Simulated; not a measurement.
The system is SrCo2P2.

```xyz
5
Lattice="-1.8970 1.8970 5.8050 1.8970 -1.8970 5.8050 1.8970 1.8970 -5.8050" Properties=species:S:1:pos:R:3 pbc="T T T"
Sr    0.0000    0.0000    0.0000
Co    1.8970    0.0000    2.9025
Co    0.0000    1.8970    2.9025
P     0.0000    0.0000    7.5175
P     0.0000    0.0000    4.0925
```

* Program: an electronic-structure code
* Task: relaxation of cell and atoms
* Functional: BLYP
* Potentials or basis: built-in PAW
* Cutoff: 420 eV (not typed: the program's choice for these potentials)
* k mesh: 10 × 10 × 10
* Occupations: fermi-dirac, width 0.05 eV
* Spin: collinear spin, ferromagnetic start
* Starting moments: [0.0, 2.0, 2.0, 0.0, 0.0] μB

At the start: volume 16.71 Å³/atom.

Problem. Where does the relaxation end?

Solution. It ends after 8 steps and the volume is 17.65 Å³/atom (+5.6 %); space group I4/mmm (No. 139, to 0.05 Å); moment 0.89 μB per cell.

Step by step:
```tsv
step	energy change (eV)	largest force (eV/Å)	volume (Å³)
1	0.0000	0.3873	83.56
2	-0.0519	0.2563	89.99
3	-0.0721	0.0257	88.11
4	-0.0731	0.0028	88.05
5	-0.0733	0.0052	88.18
6	-0.0759	0.0046	88.18
7	-0.0759	0.0001	88.26
8	-0.0759	0.0001	88.26
```

Final structure:
```
CELL_PARAMETERS angstrom
-1.92955 1.92955 5.92658
1.92955 -1.92955 5.92658
1.92955 1.92955 -5.92658
ATOMIC_POSITIONS crystal
Sr 0.00000 0.00000 0.00000
Co 0.25000 0.75000 0.50000
Co 0.75000 0.25000 0.50000
P 0.65320 0.65320 0.00000
P 0.34680 0.34680 0.00000
```

Caveat: the plane-wave basis is chosen anew once the cell has moved, so the energies of steps on either side of that aren't comparable; the PAW data sets come from PBE, with cores solved anew for the run's functional, which leaves a small shift of forces and pressure.

Cost: the BLYP cell relaxation behind this (5 atoms in its input) took 1.9 min on 2 threads of Intel Xeon Platinum 8488C (Sapphire Rapids), with a peak memory of 0.77 GiB. Command: `dft run input.yaml --threads 2 --pin off --max-ram 5632MiB --backend cpu --events-out ev --progress --plain --runs-dir out`. The host was shared, so the time is rough. The program was a development build.
